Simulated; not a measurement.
# Ga2O3: Zn on a Ga site, part 3 of 4

Aim: put Zn on a Ga site into a supercell of Ga2O3, relax it, and see where its spin, its levels and any extra charge sit.

DFT PBE, scalar-relativistic, plane waves, PAW. The steps go on from the part before.

## 4. The neutral defect

input.yaml reads:

```yaml
crystal:
  lattice:
    - [0.0, -6.0742, -1.0e-06]
    - [4.721011, 1.51855, 5.630009]
    - [-7.492989, 1.51855, 5.630009]
  atoms:
    - { symbol: Zn, position: [0.1988781892, 0.4908828589, 0.3043262339], spin: 0.06 }
    - { symbol: Ga, position: [0.4501509601, 0.9909854482, 0.807601634] }
    - { symbol: Ga, position: [0.6983765796, 0.4872769374, 0.3072722434] }
    - { symbol: Ga, position: [0.9495399486, 0.9882184726, 0.8058616144] }
    - { symbol: Ga, position: [0.0522392599, 0.0134190353, 0.1951918347] }
    - { symbol: Ga, position: [0.3006232388, 0.5102651751, 0.6923318121] }
    - { symbol: Ga, position: [0.5513993384, 0.0121581813, 0.1946765157] }
    - { symbol: Ga, position: [0.8002815658, 0.5089296639, 0.6932705278] }
    - { symbol: Ga, position: [0.0782703084, 0.8149728843, 0.4965709381] }
    - { symbol: Ga, position: [0.3285574462, 0.3199860392, 0.997559157] }
    - { symbol: Ga, position: [0.5780132936, 0.8145282662, 0.4963452789] }
    - { symbol: Ga, position: [0.8310036455, 0.3195443712, 0.9977875368] }
    - { symbol: Ga, position: [0.1718924619, 0.684513664, 0.0030879064] }
    - { symbol: Ga, position: [0.4221319311, 0.1817080404, 0.5045180536] }
    - { symbol: Ga, position: [0.6723012557, 0.6859822839, 0.0025513487] }
    - { symbol: Ga, position: [0.9212075639, 0.1819496533, 0.5042746071] }
    - { symbol: O, position: [0.0275375666, 0.2225336614, 0.8841987972] }
    - { symbol: O, position: [0.528586744, 0.2241630553, 0.8882749855] }
    - { symbol: O, position: [0.2796038245, 0.7309380036, 0.3864926202], spin: 0.11 }
    - { symbol: O, position: [0.7773885963, 0.7222412034, 0.3845605199] }
    - { symbol: O, position: [0.2224444276, 0.2743624942, 0.6169747092] }
    - { symbol: O, position: [0.7232852733, 0.2723023777, 0.6195154734] }
    - { symbol: O, position: [0.4732450257, 0.7802620158, 0.1126907209] }
    - { symbol: O, position: [0.9733899736, 0.7813398104, 0.1127526654] }
    - { symbol: O, position: [0.1380531611, 0.4520646217, 0.1002912644], spin: 0.2 }
    - { symbol: O, position: [0.3904714547, 0.9523873578, 0.609890996] }
    - { symbol: O, position: [0.6409825118, 0.4553646162, 0.1083978389] }
    - { symbol: O, position: [0.8897921628, 0.9495504511, 0.6077291718] }
    - { symbol: O, position: [0.1097148536, 0.0480411627, 0.3932307746] }
    - { symbol: O, position: [0.362803944, 0.549933223, 0.8898964962] }
    - { symbol: O, position: [0.6108510814, 0.0460248226, 0.3929680296] }
    - { symbol: O, position: [0.8580214533, 0.5501373807, 0.8904605962] }
    - { symbol: O, position: [0.0613396339, 0.6202772274, 0.6280240134] }
    - { symbol: O, position: [0.5622112354, 0.6198379178, 0.6270723914] }
    - { symbol: O, position: [0.3154547296, 0.1281428874, 0.1331394171] }
    - { symbol: O, position: [0.8148404829, 0.1276878869, 0.1329955596] }
    - { symbol: O, position: [0.1875093503, 0.8766057304, 0.8694982081] }
    - { symbol: O, position: [0.6871967531, 0.8775785044, 0.8690816404] }
    - { symbol: O, position: [0.4407688463, 0.3698789056, 0.3721776234], spin: 0.15 }
    - { symbol: O, position: [0.9303661916, 0.3705184835, 0.3723376607], spin: 0.16 }
magnetization:
  spin_polarized: true
basis:
  ecutwfc: 420
  fft_grid_basis: typed
kpoints:
  mp_grid: { grid: [2, 2, 1] }
hamiltonian:
  xc: pbe
  pseudopotentials: { kind: paw }
scf:
  occupations: { method: gaussian, width: 0.05 }
output:
  forces: true
  stress: false
  eigenvalues: true
  bader: true
  write_density: true
  volumetric_format: npy
  populations: true
```

Run with:

```sh
dft run input.yaml --threads 4 --pin off --max-ram 10240MiB --backend cpu --events-out ev --progress --plain --runs-dir out
```

The program printed:

```text
Warning: RAYON_NUM_THREADS=4 ignored (pool sized by the plan → 4); use --threads N
Engine: dft, aarch64-unknown-linux-gnu
Pseudopotentials: kind: paw
Pseudopotential: Zn, paw, valence charge 12, recommended cutoff 420 eV (normal), Zn.paw
Pseudopotential: Ga, paw, valence charge 13, recommended cutoff 420 eV (normal), Ga.paw
Pseudopotential: O, paw, valence charge 6, recommended cutoff 420 eV (normal), O.paw
Functional definition: PBE
  parameter kappa = 0.804
  parameter beta = 0.06672455060314922
  exchange = pbe_x(kappa = kappa, mu = beta*pi^2/3)
  correlation = pbe_c(beta = beta)
Crystal: 40 atoms, lattice volume = 417.692 Å³
Basis set: ecut = 420 eV, 8183 PW (Γ), exchange–correlation on 90×108×128 points (8 copies of the dense FFT grid, shifted against one another)
Bands: 216, of which v1, the nominal top of the filled ones, is band 176 counted from 1 (175 counted from 0)
Symmetry: 1 space group operations
Space group: P1 (ITA 1), of the structure as read, at distance tolerance 7.5e-5 Å
Magnetic group: BNS 1.1 (UNI 1), of the structure as read, at distance tolerance 7.5e-5 Å
k-points: 4
Non-local potential: Zn, projectors of the file, l = 0: 2, l = 1: 2, l = 2: 3, l = 3: 1
Non-local potential: Ga, projectors of the file, l = 0: 2, l = 1: 2, l = 2: 3, l = 3: 1
Non-local potential: O, projectors of the file, l = 0: 2, l = 1: 2, l = 2: 1
PAW form: soft (Blöchl's): semilocal exchange-correlation on the pseudo side does not see the compensation charge
PAW one-centre angular grid: Zn, 590 points (default); XC on 64 Gauss nodes
PAW one-centre angular grid: Ga, 590 points (default); XC on 64 Gauss nodes
PAW one-centre angular grid: O, 110 points (default); XC on 64 Gauss nodes
Initial density: superposition of atomic densities (chi_scale 0.1, normalization cell, long waves kept (reshape's long-wave potential 0.11 eV rms))
Starting moments: Σ|m| = 0.68 μB on 5 of 40 sites
Initial wavefunctions: pseudopotential atomic-orbital guess
Functional: x = pbe(κ = 0.804, μ = 0.2195149727645171), c = pbe(β = 0.06672455060314922)
SCF iter   1: F=—  HF=-73701.901478 eV  |F-HF|=—  |Δ(HF+E_count)|=         —  Δρ=5.55e-2 (↑5.53e-2 ↓5.55e-2)  dr2=2.62e1  dr2_m=5.13e-2  M=0.575 μB ∫|m|=0.638 μB  β_m=0.30  ethr=3.10e-3  ⟨swp⟩=5.5  Hψ=5930  notcnv=0  defer=43
preconditioner: auto → Kerker (q_TF=auto, 2.650 Å⁻¹)  [metal: Δε(μ)=0.021 eV  Ē_g=18.640 eV  σ=0.050 eV  W_gap=0.23  n_scr=128 (ndim 8)  ℏωp=34.0 eV  f_vac=0.000  D(μ)=14.46/eV (n_scr^D=112)]
spin=Collinear: Kerker preconditioning applied to the charge; magnetization (m = ρ↑ − ρ↓) channel mixes plain (no charge-response kernel on spin).
SCF iter   2: F=—  HF=-73696.824687 eV  |F-HF|=—  |Δ(HF+E_count)|=    5.08e0  Δρ=3.72e-2 (↑3.72e-2 ↓3.68e-2)  dr2=1.20e1  dr2_m=2.70e-2  M=0.727 μB ∫|m|=0.781 μB  β_m=0.30  ethr=3.10e-3  ⟨swp⟩=2.6  Hψ=3096  notcnv=0  defer=274
SCF iter   3: F=—  HF=-73693.000236 eV  |F-HF|=—  |Δ(HF+E_count)|=    3.82e0  Δρ=1.18e-2 (↑1.08e-2 ↓1.18e-2)  dr2=1.29e0  dr2_m=2.55e-2  M=0.844 μB ∫|m|=0.896 μB  β_m=0.30  ethr=3.10e-3  ⟨swp⟩=2.2  Hψ=2899  notcnv=0  defer=275
SCF iter   4: F=—  HF=-73692.648599 eV  |F-HF|=—  |Δ(HF+E_count)|=   3.52e-1  Δρ=9.32e-3 (↑5.60e-3 ↓9.32e-3)  dr2=7.28e-1  dr2_m=5.04e-2  M=0.899 μB ∫|m|=0.959 μB  β_m=0.30  ethr=3.66e-4  ⟨swp⟩=2.0  Hψ=2984  notcnv=0  defer=275
SCF iter   5: F=—  HF=-73692.703043 eV  |F-HF|=—  |Δ(HF+E_count)|=   5.44e-2  Δρ=4.79e-3 (↑3.90e-3 ↓4.79e-3)  dr2=2.04e-1  dr2_m=1.55e-2  M=0.967 μB ∫|m|=1.027 μB  β_m=0.30  ethr=2.07e-4  ⟨swp⟩=3.0  Hψ=2791  notcnv=0  defer=275
SCF iter   6: F=—  HF=-73692.774204 eV  |F-HF|=—  |Δ(HF+E_count)|=   7.12e-2  Δρ=3.85e-3 (↑3.66e-3 ↓3.85e-3)  dr2=1.09e-1  dr2_m=9.81e-3  M=0.987 μB ∫|m|=1.055 μB  β_m=0.30  ethr=5.83e-5  ⟨swp⟩=2.4  Hψ=2263  notcnv=0  defer=275
SCF iter   7: F=—  HF=-73692.788827 eV  |F-HF|=—  |Δ(HF+E_count)|=   1.46e-2  Δρ=2.27e-3 (↑2.16e-3 ↓2.27e-3)  dr2=5.00e-2  dr2_m=6.07e-3  M=0.996 μB ∫|m|=1.071 μB  β_m=0.30  ethr=3.12e-5  ⟨swp⟩=3.0  Hψ=3118  notcnv=0  defer=275
Mixer restart at iter 7: flushing history
spin-set hold released at iteration 7 (site moments contracting): the magnetisation degrees of freedom join the quasi-Newton model from the next iteration; the mixer history was flushed
SCF iter   8: F=—  HF=-73692.791116 eV  |F-HF|=—  |Δ(HF+E_count)|=   2.29e-3  Δρ=1.73e-3 (↑1.57e-3 ↓1.73e-3)  dr2=3.22e-2  dr2_m=3.94e-3  M=0.998 μB ∫|m|=1.080 μB  β_m=0.64  ethr=1.42e-5  ⟨swp⟩=1.0  Hψ=1590  notcnv=0  defer=275
preconditioner: auto → Resta (q_TF=auto, 2.650 Å⁻¹)  ε∞=4.8  [insulator: Δε(μ)=0.054 eV  Ē_g=17.557 eV  σ=0.050 eV  W_gap=0.56  n_scr=128 (ndim 8)  ℏωp=34.0 eV  f_vac=0.002  D(μ)=10.74/eV (n_scr^D=70)  ε∞_Penn≈4.8]
spin=Collinear: Resta preconditioning applied to the charge; magnetization (m = ρ↑ − ρ↓) channel mixes plain (no charge-response kernel on spin).
SCF iter   9: F=—  HF=-73692.806357 eV  |F-HF|=—  |Δ(HF+E_count)|=   1.52e-2  Δρ=5.11e-3 (↑8.90e-4 ↓5.11e-3)  dr2=1.56e-1  dr2_m=2.08e-2  M=1.000 μB ∫|m|=1.101 μB  β_m=0.38  ethr=9.17e-6  ⟨swp⟩=2.0  Hψ=2770  notcnv=0  defer=275  recentre
[... 2 lines left out ...]
SCF iter  12: F=—  HF=-73692.800556 eV  |F-HF|=—  |Δ(HF+E_count)|=   1.90e-4  Δρ=2.49e-4 (↑1.69e-4 ↓2.49e-4)  dr2=4.63e-4  dr2_m=5.58e-5  M=1.000 μB ∫|m|=1.110 μB  β_m=0.46  ethr=8.14e-7  ⟨swp⟩=2.0  Hψ=2671  notcnv=0  defer=275
SCF iter  13: F=—  HF=-73692.800672 eV  |F-HF|=—  |Δ(HF+E_count)|=   1.16e-4  Δρ=9.42e-5 (↑7.42e-5 ↓9.42e-5)  dr2=9.08e-5  dr2_m=7.11e-6  M=1.000 μB ∫|m|=1.109 μB  β_m=0.50  ethr=1.32e-7  ⟨swp⟩=2.0  Hψ=2519  notcnv=0  defer=275
SCF iter  14: F=—  HF=-73692.800282 eV  |F-HF|=—  |Δ(HF+E_count)|=   3.90e-4  Δρ=8.26e-5 (↑2.27e-5 ↓8.26e-5)  dr2=3.23e-5  dr2_m=7.07e-6  M=1.000 μB ∫|m|=1.109 μB  β_m=0.49  ethr=2.59e-8  ⟨swp⟩=2.0  Hψ=2426  notcnv=0  defer=276
SCF iter  15: F=—  HF=-73692.800285 eV  |F-HF|=—  |Δ(HF+E_count)|=   2.86e-6  Δρ=3.18e-5 (↑1.66e-5 ↓3.18e-5)  dr2=5.69e-6  dr2_m=1.14e-6  M=1.000 μB ∫|m|=1.109 μB  β_m=0.67  ethr=9.21e-9  ⟨swp⟩=2.0  Hψ=2506  notcnv=0  defer=276
SCF iter  16: F=—  HF=-73692.800288 eV  |F-HF|=—  |Δ(HF+E_count)|=   3.31e-6  Δρ=1.58e-5 (↑6.23e-6 ↓1.58e-5)  dr2=1.57e-6  dr2_m=1.84e-7  M=1.000 μB ∫|m|=1.108 μB  β_m=0.64  ethr=1.62e-9  ⟨swp⟩=2.0  Hψ=2748  notcnv=0  defer=276
SCF iter  17: F=—  HF=-73692.800288 eV  |F-HF|=—  |Δ(HF+E_count)|=   5.85e-8  Δρ=1.08e-5 (↑2.79e-6 ↓1.08e-5)  dr2=6.22e-7  dr2_m=9.69e-8  M=1.000 μB ∫|m|=1.108 μB  β_m=0.57  ethr=4.46e-10  ⟨swp⟩=2.0  Hψ=2576  notcnv=0  defer=276
SCF iter  18: F=—  HF=-73692.800288 eV  |F-HF|=—  |Δ(HF+E_count)|=   3.24e-8  Δρ=4.74e-6 (↑1.87e-6 ↓4.74e-6)  dr2=1.33e-7  dr2_m=2.34e-8  M=1.000 μB ∫|m|=1.108 μB  β_m=0.65  ethr=1.77e-10  ⟨swp⟩=2.0  Hψ=2240  notcnv=0  defer=276
SCF iter  19: F=—  HF=-73692.800288 eV  |F-HF|=—  |Δ(HF+E_count)|=   1.47e-8  Δρ=2.92e-6 (↑1.03e-6 ↓2.92e-6)  dr2=5.08e-8  dr2_m=7.71e-9  M=1.000 μB ∫|m|=1.108 μB  β_m=0.71  ethr=2.85e-11  ⟨swp⟩=11.1  Hψ=7387  notcnv=0
SCF iter  20: F=—  HF=-73692.800288 eV  |F-HF|=—  |Δ(HF+E_count)|=   8.00e-9  Δρ=2.50e-6 (↑6.81e-7 ↓2.50e-6)  dr2=3.70e-8  dr2_m=4.62e-9  M=1.000 μB ∫|m|=1.108 μB  β_m=0.61  ethr=1.45e-11  ⟨swp⟩=3.0  Hψ=3543  notcnv=0
SCF iter  21: F=-73692.800288 eV  HF=-73692.800288 eV  |F-HF|=2.27e-9  |Δ(HF+E_count)|=   1.54e-9  Δρ=6.35e-7 (↑3.04e-7 ↓6.35e-7)  dr2=3.25e-9  dr2_m=2.35e-10  M=1.000 μB ∫|m|=1.108 μB  ethr=1.05e-11  ⟨swp⟩=3.0  Hψ=3706  notcnv=0
SCF 1 converged in 21 iterations: F = -73692.800288 eV  dr2 = 3.25e-9
SCF converged after 21 iterations
Magnetization: 1.0000 μB (176.0000 up, 175.0000 down)
Absolute magnetization: 1.1080 μB (∫|ρ↑−ρ↓|, with the PAW one-centre terms)
Spin contamination: 0.0012 ħ² per cell (⟨S²⟩ above its minimum at these occupations)
Per-site moments (μB) at R_I (Å): [(0.057194669377273924, 0.7781873789628564), (0.0002383894917991078, 0.7570913637984995), (0.0012226029835243912, 0.7574291374598385), (0.0002969223615207442, 0.7570273981235625), (0.00044428911997792766, 0.7565688936102926), (0.0005164023169821166, 0.7575132329311156), (0.0003235450838217712, 0.7554156786232135), (0.0005028687476391243, 0.7575014583257104), (0.00022230259687335902, 0.7914245030683171), (-0.00024666230635171947, 0.8033588600778939), (0.00022896742247479306, 0.7909473120132825), (-0.00023526333013816094, 0.8024076562690405), (-4.655437664457666e-5, 0.7986356246945341), (-0.00039778921029262886, 0.7863446008533287), (-9.309254843237613e-5, 0.7971670301906458), (-0.00048492412366748784, 0.7862006081506094), (0.03740592027094948, 0.7570273981235625), (0.010918087403022674, 0.7570913637984995), (0.11496788871084379, 0.7781873789628564), (0.011734404387829309, 0.7574291374598385), (0.03201281737192473, 0.7575132329311156), (0.029969490064155127, 0.7575014583257104), (0.007331486649614083, 0.7554156786232135), (0.00960297421488088, 0.7565688936102926), (0.04941333591069255, 0.7913095942928209), (0.009235292583836178, 0.7670734640456289), (0.005615175643678941, 0.7697895065032693), (0.0015089300360118937, 0.7687059740120303), (0.017477976726077246, 0.7672286127661455), (0.006950711045425932, 0.7668772072509802), (0.022846971985880295, 0.768014803137375), (0.007017227218298525, 0.7659260262520571), (0.02135539882831405, 0.759243078924693), (0.02424072610889464, 0.7595213056685189), (0.04532119569395253, 0.7615059690544518), (0.04345502402249864, 0.7618051272173826), (0.007668465940696099, 0.7590221693398501), (0.007472909090549591, 0.7581901869692347), (0.1539763060709246, 0.7578670079288163), (0.16225742570651452, 0.7580138742017066)]
Free energy (F): -73692.800288 eV
Harris-Foulkes:  -73692.800288 eV  (|F-HF|=2.27e-9)
Internal energy: -73692.787664 eV  (E = F + TS)
E sigma→0 (E₀):  -73692.793976 eV
Entropy (-TS):   -0.012624 eV (-0.316 meV/atom)
Fermi energy:    8.240941 eV
--- Per-component energies (eV) ---
  E_band       = -300.830584
  E_kinetic    = 6100.976049
  E_local      = -36129.953443  (includes V_loc(G=0)·N_el)
  E_nonlocal   = 8272.280958
  E_hartree    = 16140.830343
  E_xc         = -2920.919811
  E_vxc        = -3158.467511  (∫ρ·V_xc dr)
  E_paw        = -35602.187926  (= ΣΔE_a)
  E_vpaw       = -7667.386214  (= ΣTr[D̂ρ^β])
  E_aug_tail   = 0.057241  (compensation charges beyond the density's cutoff)
  E_ewald      = -29553.871076
  E_smearing   = -0.012624  (= −TS)
  E_closure    = 0.000000  (closes the sum)
  Σ components = -73692.800288   (vs F -73692.800288, Δ=0.00e0)
--- Forces (eV/Å), atoms counted from 1 ---
  atom   1  Zn     0.00847958    -0.00016081     0.00199072
  atom   2  Ga     0.00118242     0.00301975     0.00758713
  atom   3  Ga    -0.00169566     0.00251299    -0.00824916
  atom   4  Ga    -0.00002511    -0.00151023     0.00279647
  atom   5  Ga     0.00868449    -0.00139202     0.00497595
  atom   6  Ga    -0.00408373    -0.00906547     0.00321048
  atom   7  Ga     0.00660908    -0.00437186     0.00670074
  atom   8  Ga    -0.00052939     0.00340893     0.00228163
  atom   9  Ga    -0.00330122    -0.00498425     0.00261758
  atom  10  Ga     0.00458517    -0.00144159    -0.00938549
  atom  11  Ga    -0.00533457     0.00361488     0.00155452
  atom  12  Ga     0.00611428     0.00238009    -0.01001403
  atom  13  Ga     0.00733413    -0.00039069    -0.00750688
  atom  14  Ga    -0.00422295     0.00129951     0.00214060
  atom  15  Ga     0.00725907     0.00071207    -0.01464282
  atom  16  Ga    -0.00685353     0.00113179     0.00840552
  atom  17  O     -0.00047465    -0.00660886     0.00573887
  atom  18  O     -0.00332530    -0.00107655     0.00175009
  atom  19  O      0.00152889    -0.00051729     0.00346394
  atom  20  O      0.00185784     0.00252665     0.00279636
  atom  21  O      0.00480206     0.00671393    -0.00374261
  atom  22  O      0.00597880     0.00183483    -0.00206638
  atom  23  O     -0.00551270     0.00498964     0.00206181
  atom  24  O     -0.00455102    -0.00689227    -0.00024625
  atom  25  O      0.00664640     0.00040287    -0.00348213
  atom  26  O     -0.00107725     0.00248722    -0.00584648
  atom  27  O      0.00175229     0.00037041     0.00267441
  atom  28  O      0.00042971     0.00089655    -0.00200869
  atom  29  O     -0.00327373    -0.00092097     0.00301378
  atom  30  O     -0.00069407     0.00210606     0.00179490
  atom  31  O     -0.00358098     0.00167377    -0.00084585
  atom  32  O      0.00041697    -0.00225796     0.00334547
  atom  33  O      0.00249054    -0.00237014     0.00007776
  atom  34  O      0.00208266    -0.00075335    -0.00025289
  atom  35  O     -0.00663457    -0.00052329     0.00283354
  atom  36  O     -0.00903618    -0.00202864     0.00607951
  atom  37  O     -0.00170452     0.00257967    -0.00466515
  atom  38  O     -0.00516219     0.00154015    -0.00461815
  atom  39  O     -0.00395263     0.00034408     0.00063183
  atom  40  O     -0.00319967     0.00071955    -0.00295095
  max |Σ_I F_I| component: 8.75e-6 eV/Å
--- Band table (eV; the first three rows and the last of 8) ---
[... 4 lines left out ...]
--- Löwdin populations: 40 sites ---
  site symbol       q [e]    m [muB]
     0     Zn     10.4169     0.0457
     1     Ga     11.9497    -0.0013
     2     Ga     11.9948    -0.0094
     3     Ga     11.9498    -0.0017
     4     Ga     11.9549    -0.0036
     5     Ga     11.9556    -0.0028
     6     Ga     11.9499    -0.0039
     7     Ga     11.9492    -0.0027
     8     Ga     11.9857    -0.0038
     9     Ga     11.9824    -0.0034
    10     Ga     11.9862    -0.0043
    11     Ga     11.9820    -0.0035
    12     Ga     11.9871    -0.0019
    13     Ga     11.9813    -0.0061
    14     Ga     11.9739    -0.0010
    15     Ga     11.9811    -0.0064
    16      O      6.6446     0.0451
    17      O      6.6532     0.0131
    18      O      6.7699     0.1422
    19      O      6.6575     0.0143
    20      O      6.6466     0.0385
    21      O      6.6464     0.0365
    22      O      6.6571     0.0089
    23      O      6.6580     0.0117
    24      O      6.7531     0.0584
    25      O      6.6340     0.0108
    26      O      6.6351     0.0066
    27      O      6.6356     0.0018
    28      O      6.6294     0.0201
    29      O      6.6354     0.0081
    30      O      6.6269     0.0263
    31      O      6.6344     0.0082
    32      O      6.6440     0.0255
    33      O      6.6431     0.0288
    34      O      6.6339     0.0539
    35      O      6.6353     0.0517
    36      O      6.6511     0.0092
    37      O      6.6507     0.0090
    38      O      6.7358     0.1894
    39      O      6.7330     0.1992
  spilling = 0.003348 (of n_electrons = 351.000000)
--- Bader charges: 40 sites ---
  site symbol  charge [e]  shift [e]    m [muB]
     0     Zn      1.3066     0.0168     0.0514
     1     Ga      1.8640     0.0149    -0.0001
     2     Ga      1.8598     0.0147    -0.0018
     3     Ga      1.8636     0.0147    -0.0002
     4     Ga      1.8652     0.0148    -0.0009
     5     Ga      1.8653     0.0149    -0.0004
     6     Ga      1.8640     0.0147    -0.0011
     7     Ga      1.8629     0.0149    -0.0005
     8     Ga      1.9303     0.0116    -0.0007
     9     Ga      1.9315     0.0114    -0.0012
    10     Ga      1.9302     0.0117    -0.0009
    11     Ga      1.9310     0.0115    -0.0012
    12     Ga      1.9329     0.0115    -0.0005
    13     Ga      1.9305     0.0116    -0.0020
    14     Ga      1.9368     0.0116    -0.0004
    15     Ga      1.9313     0.0116    -0.0023
    16      O     -1.2391     0.0084     0.0430
    17      O     -1.2520     0.0085     0.0124
    18      O     -1.1771     0.0102     0.1323
    19      O     -1.2530     0.0086     0.0130
    20      O     -1.2400     0.0084     0.0365
    21      O     -1.2423     0.0084     0.0345
    22      O     -1.2542     0.0087     0.0083
    23      O     -1.2532     0.0087     0.0109
    24      O     -1.2246     0.0094     0.0541
    25      O     -1.2633     0.0076     0.0101
    26      O     -1.2632     0.0076     0.0058
    27      O     -1.2658     0.0076     0.0015
    28      O     -1.2570     0.0078     0.0187
    29      O     -1.2659     0.0076     0.0076
    30      O     -1.2565     0.0077     0.0246
    31      O     -1.2658     0.0077     0.0076
    32      O     -1.2550     0.0099     0.0242
    33      O     -1.2537     0.0099     0.0274
    34      O     -1.2385     0.0096     0.0516
    35      O     -1.2404     0.0096     0.0495
    36      O     -1.2643     0.0099     0.0088
    37      O     -1.2659     0.0100     0.0085
    38      O     -1.1597     0.0105     0.1812
    39      O     -1.1555     0.0105     0.1907
  estimated error of the sums over rays = 5.3e-4 e
```

It took 3.9 min on 4 threads of Arm Neoverse N1, shared host; peak memory 2 GiB.

Spin density, up less down.

Spin density, up less down in a lattice plane of the grid's cell (edges 7.50 and 9.49 Å, at 0.188 of the third edge), which holds Zn and Ga and O.

Values in 10⁻³ e/Å³, 12 rows by 10 columns:
```
  0.58  -0.19  -0.12  -0.67  -0.23  -0.02  -0.05  -0.10   0.12  12.37
 -0.04  -0.13   0.06   0.10  -0.08   0.01   0.01   0.04   4.29   5.86
 -0.06  -0.14   0.22  -0.09  -0.22  -0.17   0.02   0.15  -0.17   0.08
 -0.03   0.15   9.62  21.05  -0.29  -0.03   0.30   1.76   0.01  -0.05
 -0.06   0.01   2.87  40.80   0.81   0.11   0.70  -0.28  -0.30  -0.01
  0.04   0.19  -0.11   0.97  -0.43  -0.37   0.01   0.06  -0.83  -0.46
  4.07   9.16   0.23   0.13  -1.08  -1.55   4.90  19.14   5.12  -0.27
  1.09   0.08  -0.19  -0.81   4.32 121.37   1.56  19.30   7.03   0.14
 -0.16  -0.21  -0.05  -0.77   7.81  30.36  -1.39   0.05   0.31  -0.10
 -0.03  -0.26   0.99  -0.17   5.10  19.67   0.33  -0.16  -0.05  -0.16
  1.60   4.99  -0.35  -0.09  18.81  13.75   0.60  -0.24  -0.04  -0.17
  0.20   0  -0.46  -0.70   1.87   1.33  -0.35   1.79  -0.05   0.02
```
Columns run along the first of these edges and rows up along the second, over one cell in 10 and 12 even steps from the bottom left corner. Atoms in the plane (fractional): Zn at (0.49, 0.30), Ga at (0.68, 0.00), O at (0.88, 0.87).

What does the spin density show?

The supercell carries 1.0 μB.
The unpaired spin is localised: about 60 % lies on the atoms within 3.2 Å of the site, which are 15 % of all atoms; mostly on two O atoms 1.9 Å from the site (35 % together), one O atom 1.9 Å from the site (15 %), the Zn atom at the site (under 10 %) and one O atom 1.9 Å from the site (under 10 %).

Density of the defect cell less that of the perfect one in a lattice plane of the grid's cell (edges 7.50 and 9.49 Å, at 0.188 of the third edge), which holds Zn and Ga and O.

Values in e/Å³, 12 rows by 10 columns:
```
 0.01  0.00 -0.02  0.01  0.01 -0.02 -0.01 -0.04  0.03  0.19
 0.00  0.00  0.01  0.02  0.00 -0.01  0.00  0.00 -0.09 -0.14
 0.00  0.00  0.01  0.01  0.00 -0.01 -0.01 -0.01 -0.01 -0.01
 0.00  0.01  0.29  0.36  0.01  0.04 -0.06 -0.08  0.00  0.00
 0.00  0.01  0.10 -0.87 -0.07  0.00  0.02 -0.01 -0.01  0.00
 0.00  0.02 -0.02 -0.08 -0.01 -0.01 -0.01 -0.01  0.02 -0.01
-0.07  0.16  0.01 -0.01 -0.02  0.00 -0.12 -0.33  0.10  0.00
-0.04  0.00  0.00 -0.01 -0.13 -3.37 -0.03  0.02  0.11  0.01
 0.02  0.01  0.00  0.00  0.02  0.62  0.06  0.00  0.01  0.00
-0.03 -0.01  0.01 -0.01 -0.21 -0.50 -0.03  0.00  0.00  0.00
-0.03 -0.04  0.00  0.01  0.30  0.16  0.00  0.06  0.00  0.00
 0.00  0.00 -0.01  0.00  0.06  0.06 -0.01 -0.17  0.00  0.00
```
Columns run along the first of these edges and rows up along the second, over one cell in 10 and 12 even steps from the bottom left corner. Atoms in the plane (fractional): Zn at (0.49, 0.30), Ga at (0.68, 0.00), O at (0.88, 0.87).

(Part 3 of 4 ends here.)
